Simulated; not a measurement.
# MnSe: equation of state with r2SCAN

The system is MnSe.

```
Se Mn
1.0
     0.00000    2.91000    2.91000
     2.91000    0.00000    2.91000
     2.91000    2.91000    0.00000
Se Mn
1 1
Cartesian
  4.3650 4.3650 4.3650
  0.0000 0.0000 0.0000
```

```
Program             : unnamed code
Task                : equation of state
Functional          : r2SCAN
Potentials or basis : all-electron LAPW, scalar-relativistic
Basis error allowed : 0.001 eV/atom
k mesh              : 8 × 8 × 8
Occupations         : fermi-dirac, width 0.05 eV
Spin                : collinear spin, ferromagnetic start
Starting moments    : [0.0, 4.0] μB
```

```json
{
  "Equilibrium volume": "25.96 Å³/atom",
  "Bulk modulus": "56 GPa",
  "Pressure derivative of the bulk modulus": "4.1"
}
```

Energy against volume, from the lowest point:
```
volume (Å³/atom)  energy (meV/atom)
          23.164              63.78
          23.656              41.73
          24.149              24.85
          24.642              12.66
          25.135               4.72
          25.628               0.62
          26.121               0.00
```

All runs of the series together: 4.2 min on 2 threads of Arm Neoverse V1, on a shared host.

Zero-point motion and thermal expansion aren't in these numbers.
